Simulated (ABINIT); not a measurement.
# TiPd (Pm-3m) in ABINIT: a series of runs

The runs below take TiPd through band structure, with SOGGA, LDA-PZ.

Everything below comes from runs of ABINIT 10.8.3 (patched build). Logs are shortened: lines on timing, memory, paths and dates and some standing lists are left out, and cuts for length are marked. The log counts tension as positive stress, the text compression.

## (1) Starting point

Symmetry: Pm-3m, No. 221, cubic system. Conventional cell: a = 3.180 Å, b = 3.180 Å, c = 3.180 Å, α = 90.00°, β = 90.00°, γ = 90.00°. Around Pd (site symmetry m-3m) lie 8 Ti at 2.75 Å. Ti (site symmetry m-3m) is surrounded by 8 Pd at 2.75 Å.

## (2) Band structure, SOGGA

run.abi reads:

```
# Datasets: ground state, then fixed potential
ndtset 2

# Pseudopotentials
pp_dirpath "./"
pseudos "Pd.GGA_PBE-JTH.xml, Ti.GGA_PBE-JTH.xml"

# Structure
acell 6.0093290763 6.0093290763 6.0093290763
rprim
     1.0000000000     0.0000000000     0.0000000000
     0.0000000000     1.0000000000     0.0000000000
     0.0000000000     0.0000000000     1.0000000000
ntypat 2
znucl 46 22
natom 2
typat 1 2
xred
     0.0000000000     0.0000000000     0.0000000000
     0.5000000000     0.5000000000     0.5000000000

# Plane-wave basis
ecut 23.0
pawecutdg 45.0

# Exchange and correlation
ixc -150130

# Bands and occupations
occopt 3
tsmear 0.05 eV

# SCF cycle
nstep 100

# Output
iomode 3
prtwf 0
prteig 0
prtebands 0
enunit 1
prtden1 1
prtvha1 1
prtvclmb1 1
prtpot1 1

# Dataset 1
kptopt1 1
ngkpt1 8 8 8
nshiftk1 1
shiftk1 0.0 0.0 0.0
nband1 19
tolvrs1 1.0e-9

# Dataset 2: bands along G-X-M-G-R-X
iscf2 -2
getden2 1
nband2 23
nbdbuf2 2
tolwfr2 1.0e-12
kptopt2 -5
ndivsm2 6
prteig2 1
prtvol2 -3
kptbounds2
     0.0000000000     0.0000000000     0.0000000000
     0.0000000000     0.5000000000     0.0000000000
     0.5000000000     0.5000000000     0.0000000000
     0.0000000000     0.0000000000     0.0000000000
     0.5000000000     0.5000000000     0.5000000000
     0.0000000000     0.5000000000     0.0000000000
```

Potentials or basis: JTH PAW PBE v2.0.

Started as:

```sh
> abinit run.abi > log 2>&1
```

run.abo:

```text
.Version 10.8.3 of ABINIT
 DATASET    1 : space group Pm -3 m (#221); Bravais cP (primitive cubic)
================================================================================
 Values of the parameters that define the memory need for DATASET  1.
     intxc =       0    ionmov =       0      iscf =      17    lmnmax =      18
     lnmax =       6     mgfft =      27  mpssoang =       3    mqgrid =    3001
     natom =       2  nloc_mem =       2    nspden =       1   nspinor =       1
    nsppol =       1      nsym =      48    n1xccc =       1    ntypat =       2
    occopt =       3   xclevel =       2
       mpw =        1157          nfft =       19683          nkpt =          35
 PAW method is used; the additional fine FFT grid is defined by:
   mgfftf=        40    nfftf =     64000
================================================================================
================================================================================

 DATASET    2 : space group Pm -3 m (#221); Bravais cP (primitive cubic)
================================================================================
 Values of the parameters that define the memory need for DATASET  2.
     intxc =       0    ionmov =       0      iscf =      -2    lmnmax =      18
     lnmax =       6     mgfft =      27  mpssoang =       3    mqgrid =    3001
     natom =       2  nloc_mem =       2    nspden =       1   nspinor =       1
    nsppol =       1      nsym =      48    n1xccc =       1    ntypat =       2
    occopt =       3   xclevel =       2
       mpw =        1171          nfft =       19683          nkpt =          39
 PAW method is used; the additional fine FFT grid is defined by:
   mgfftf=        40    nfftf =     64000
================================================================================
================================================================================

--------------------------------------------------------------------------------
------------- Echo of variables that govern the present computation ------------
--------------------------------------------------------------------------------
 -outvars: echo values of preprocessed input variables --------
            acell      6.0093290763E+00  6.0093290763E+00  6.0093290763E+00 Bohr
              amu      1.06420000E+02  4.78800000E+01
             ecut      2.30000000E+01 Hartree
           enunit           1
           getden1          0
           getden2          1
             iscf1         17
             iscf2         -2
              ixc     -150130
[... 642 lines left out ...]
cartesian_stress_tensor: null
pressure_GPa: null
xred      :
- [  0.0000E+00,   0.0000E+00,   0.0000E+00, Pd]
- [  5.0000E-01,   5.0000E-01,   5.0000E-01, Ti]
cartesian_forces: null
force_length_stats: {min: null, max: null, mean: null, }
...

 Integrated electronic density in atomic spheres:
 ------------------------------------------------
 Atom  Sphere_radius  Integrated_density
    1        2.51165         16.96727910
    2        2.30803         10.06040880

================================================================================

 ----iterations are completed or convergence reached----

 Mean square residual over all n,k,spin=   67.792E-14; max=  99.922E-14
 reduced coordinates (array xred) for    2 atoms
       0.000000000000      0.000000000000      0.000000000000
       0.500000000000      0.500000000000      0.500000000000

 cartesian coordinates (angstrom) at end:
    1      0.00000000000000     0.00000000000000     0.00000000000000
    2      1.58999999891869     1.58999999891869     1.58999999891869
 length scales=  6.009329076300  6.009329076300  6.009329076300 bohr
              =  3.179999997837  3.179999997837  3.179999997837 angstroms
 Eigenvalues (   eV  ) for nkpt=  39  k points:
 kpt#   1, nband= 23, wtk=  1.00000, kpt=  0.0000  0.0000  0.0000 (reduced coord)
 -74.99356  -47.24799  -40.71565  -40.71565  -40.71565  -23.48610  -23.48610  -23.48610
   2.65985    4.95002    4.95002    7.07006    7.07006    7.07006   10.51002   10.51002
  12.20354   12.20354   12.20354   17.94120   17.94120   17.94120   25.00468
 kpt#   2, nband= 23, wtk=  1.00000, kpt=  0.0000  0.0833  0.0000 (reduced coord)
 -74.99340  -47.24722  -40.71824  -40.71537  -40.71537  -23.49724  -23.48559  -23.48559
   2.78657    4.99709    5.02273    7.04797    7.04797    7.09342   10.43459   10.53679
  12.03392   12.03392   12.16586   17.36092   18.26458   18.26458   25.03727
 kpt#   3, nband= 23, wtk=  1.00000, kpt=  0.0000  0.1667  0.0000 (reduced coord)
 -74.99297  -47.24511  -40.72532  -40.71462  -40.71462  -23.52760  -23.48421  -23.48421
   3.15467    5.13233    5.22803    6.98872    6.98872    7.15892   10.22182   10.59366
  11.63023   11.63023   12.06121   16.06871   19.12742   19.12742   25.01831
 kpt#   4, nband= 23, wtk=  1.00000, kpt=  0.0000  0.2500  0.0000 (reduced coord)
 -74.99239  -47.24224  -40.73497  -40.71359  -40.71359  -23.56883  -23.48233  -23.48233
   3.72239    5.33611    5.53179    6.91035    6.91035    7.25274    9.91212   10.59411
  11.17218   11.17218   11.91423   14.67495   20.34290   20.34290   24.99775
 kpt#   5, nband= 23, wtk=  1.00000, kpt=  0.0000  0.3333  0.0000 (reduced coord)
[... 125 lines left out ...]
   5.54413    5.82222    6.15197    6.21632    6.60907    8.29906    9.14389   10.31713
  10.33449   11.88817   12.34919   13.23816   20.48937   21.16249   21.63547
 kpt#  37, nband= 23, wtk=  1.00000, kpt=  0.1250  0.5000  0.1250 (reduced coord)
 -74.99055  -47.23185  -40.75455  -40.71768  -40.71727  -23.64229  -23.49872  -23.49630
   5.47871    5.78619    5.97780    6.45119    6.97343    7.77541    9.27153    9.77151
  10.41389   11.45951   11.77785   13.00803   21.75690   22.29635   22.76577
 kpt#  38, nband= 23, wtk=  1.00000, kpt=  0.0625  0.5000  0.0625 (reduced coord)
 -74.99105  -47.23527  -40.75433  -40.71314  -40.71302  -23.64827  -23.48381  -23.48310
   5.26155    5.87938    6.14888    6.66732    7.20484    7.31083    9.35382    9.40372
  10.43617   10.75233   11.65522   12.94827   23.17966   23.53660   24.04129
 kpt#  39, nband= 23, wtk=  1.00000, kpt=  0.0000  0.5000  0.0000 (reduced coord)
 -74.99122  -47.23648  -40.75422  -40.71153  -40.71153  -23.65050  -23.47857  -23.47857
   5.18774    5.84778    6.51648    6.76224    6.76224    7.45867    9.18909    9.48995
  10.43880   10.43880   11.60303   12.94195   24.52542   24.52542   25.01980

== END DATASET(S) ==============================================================
================================================================================

 -outvars: echo values of variables after computation  --------
            acell      6.0093290763E+00  6.0093290763E+00  6.0093290763E+00 Bohr
           etotal1    -1.8729777228E+02
            fcart1    -0.0000000000E+00 -0.0000000000E+00 -0.0000000000E+00
                      -0.0000000000E+00 -0.0000000000E+00 -0.0000000000E+00
           strten1     2.6563238061E-04  2.6563238061E-04  2.6563238061E-04
                       0.0000000000E+00  0.0000000000E+00  0.0000000000E+00
           xangst      0.0000000000E+00  0.0000000000E+00  0.0000000000E+00
                       1.5899999989E+00  1.5899999989E+00  1.5899999989E+00
             xred      0.0000000000E+00  0.0000000000E+00  0.0000000000E+00
                       5.0000000000E-01  5.0000000000E-01  5.0000000000E-01
 Calculation completed.
```

It took 1.8 min on 1 thread of Arm Neoverse V1, shared host; peak memory 0.14 GiB.

What came out:

| Quantity | Value |
| --- | --- |
| Free energy | -5096.6320 eV |
| Pressure | -7.8 GPa |
| Band gap on the k mesh | none (metal or under the smearing width) |
| Valence electrons inside the program's atomic spheres | Pd 16.97; Ti 10.06 |

Levels at the corners of the path, in eV from the Fermi level:
```
point  band 12  band 13  band 14  band 15  band 16  band 17  band 18  band 19
    Γ    -2.96    -2.96    -2.96     0.48     0.48     2.17     2.17     2.17
    X    -3.27    -3.27    -2.57    -0.84    -0.54     0.41     0.41     1.57
    M    -3.89    -1.87    -0.69     0.44     0.44     0.91     2.21     2.21
    Γ    -2.96    -2.96    -2.96     0.48     0.48     2.17     2.17     2.17
    R    -1.83    -1.83    -1.65    -1.65    -1.65     2.37     2.37     6.74
    X    -3.27    -3.27    -2.57    -0.84    -0.54     0.41     0.41     1.57
```

Caveat: the PAW data sets were made with another functional, which shifts forces and pressure a little.

## (3) Band structure, LDA-PZ

Edit run.abi of step 2 so:

```diff
@@ -5,6 +5,6 @@
 pp_dirpath "./"
-pseudos "Pd.GGA_PBE-JTH.xml, Ti.GGA_PBE-JTH.xml"
+pseudos "Pd.LDA_PW-JTH.xml, Ti.LDA_PW-JTH.xml"
 
 # Structure
-acell 6.0093290763 6.0093290763 6.0093290763
+acell 3.18 3.18 3.18 Angstrom
 rprim
@@ -26,3 +26,3 @@
 # Exchange and correlation
-ixc -150130
+ixc 2
 
@@ -61,3 +61,3 @@
 kptopt2 -5
-ndivsm2 6
+ndivsm2 8
 prteig2 1
```

Potentials or basis: JTH PAW LDA v2.0.

Started as:

```sh
> abinit run.abi > log 2>&1
```

run.abo:

```text
.Version 10.8.3 of ABINIT
 DATASET    1 : space group Pm -3 m (#221); Bravais cP (primitive cubic)
================================================================================
 Values of the parameters that define the memory need for DATASET  1.
     intxc =       0    ionmov =       0      iscf =      17    lmnmax =      18
     lnmax =       6     mgfft =      27  mpssoang =       3    mqgrid =    3001
     natom =       2  nloc_mem =       2    nspden =       1   nspinor =       1
    nsppol =       1      nsym =      48    n1xccc =       1    ntypat =       2
    occopt =       3   xclevel =       1
       mpw =        1157          nfft =       19683          nkpt =          35
 PAW method is used; the additional fine FFT grid is defined by:
   mgfftf=        40    nfftf =     64000
================================================================================
================================================================================

 DATASET    2 : space group Pm -3 m (#221); Bravais cP (primitive cubic)
================================================================================
 Values of the parameters that define the memory need for DATASET  2.
     intxc =       0    ionmov =       0      iscf =      -2    lmnmax =      18
[... 847 lines left out ...]
  11.76194   11.76194   12.02840   16.74793   18.63250   18.63250   25.13488
 kpt#   4, nband= 23, wtk=  1.00000, kpt=  0.0000  0.1875  0.0000 (reduced coord)
 -74.90816  -46.92016  -40.68813  -40.67495  -40.67495  -23.43931  -23.38519  -23.38519
   3.30714    5.14711    5.27242    6.91124    6.91124    7.11905   10.08733   10.54017
  11.42971   11.42971   11.93364   15.69046   19.39252   19.39252   25.13684
 kpt#   5, nband= 23, wtk=  1.00000, kpt=  0.0000  0.2500  0.0000 (reduced coord)
[... 181 lines left out ...]
   5.52206    5.71624    5.96458    6.36549    6.85012    7.88970    9.19179    9.80414
  10.32475   11.55607   11.70782   12.94282   21.46137   22.09355   22.49475
 kpt#  51, nband= 23, wtk=  1.00000, kpt=  0.0909  0.5000  0.0909 (reduced coord)
 -74.90617  -46.90946  -40.71496  -40.67546  -40.67521  -23.54915  -23.39103  -23.38956
   5.33722    5.87608    5.96288    6.53132    7.11268    7.47101    9.28782    9.46515
  10.34832   10.97648   11.61042   12.86805   22.47643   22.97994   23.54133
 kpt#  52, nband= 23, wtk=  1.00000, kpt=  0.0455  0.5000  0.0455 (reduced coord)
 -74.90644  -46.91141  -40.71478  -40.67295  -40.67288  -23.55260  -23.38281  -23.38241
   5.22369    5.82488    6.27011    6.66143    7.05009    7.32005    9.22675    9.38713
  10.35477   10.53679   11.53261   12.84755   23.56062   23.87618   24.44018
 kpt#  53, nband= 23, wtk=  1.00000, kpt=  0.0000  0.5000  0.0000 (reduced coord)
 -74.90653  -46.91208  -40.71470  -40.67208  -40.67208  -23.55382  -23.37999  -23.37999
   5.18546    5.80816    6.56838    6.71231    6.71231    7.40142    9.13902    9.44257
  10.35556   10.35556   11.50343   12.84456   24.47420   24.47420   25.09388

== END DATASET(S) ==============================================================
================================================================================

 -outvars: echo values of variables after computation  --------
            acell      6.0093290804E+00  6.0093290804E+00  6.0093290804E+00 Bohr
           etotal1    -1.8783019385E+02
            fcart1    -0.0000000000E+00 -0.0000000000E+00 -0.0000000000E+00
                      -0.0000000000E+00 -0.0000000000E+00 -0.0000000000E+00
           strten1     3.7703344182E-04  3.7703344182E-04  3.7703344182E-04
                       0.0000000000E+00  0.0000000000E+00  0.0000000000E+00
           xangst      0.0000000000E+00  0.0000000000E+00  0.0000000000E+00
                       1.5900000000E+00  1.5900000000E+00  1.5900000000E+00
             xred      0.0000000000E+00  0.0000000000E+00  0.0000000000E+00
                       5.0000000000E-01  5.0000000000E-01  5.0000000000E-01
 Calculation completed.
```

Wall time 2.2 min (1 thread of Arm Neoverse V1, shared host); peak memory 0.11 GiB.

Results:

```yaml
Free_energy: -5111.1200 eV
Pressure: -11.1 GPa
Band_gap_on_the_k_mesh: none (metal or under the smearing width)
Valence_electrons_inside_the_program's_atomic_spheres: Pd 16.99; Ti 10.09
```

Levels at the corners of the path, in eV from the Fermi level:
| point | band 12 | band 13 | band 14 | band 15 | band 16 | band 17 | band 18 | band 19 |
| --- | --- | --- | --- | --- | --- | --- | --- | --- |
| Γ | -2.97 | -2.97 | -2.97 | 0.46 | 0.46 | 2.13 | 2.13 | 2.13 |
| X | -3.27 | -3.27 | -2.58 | -0.84 | -0.54 | 0.38 | 0.38 | 1.53 |
| M | -3.90 | -1.88 | -0.71 | 0.57 | 0.57 | 0.88 | 2.17 | 2.17 |
| Γ | -2.97 | -2.97 | -2.97 | 0.46 | 0.46 | 2.13 | 2.13 | 2.13 |
| R | -1.83 | -1.83 | -1.64 | -1.64 | -1.64 | 2.31 | 2.31 | 6.57 |
| X | -3.27 | -3.27 | -2.58 | -0.84 | -0.54 | 0.38 | 0.38 | 1.53 |
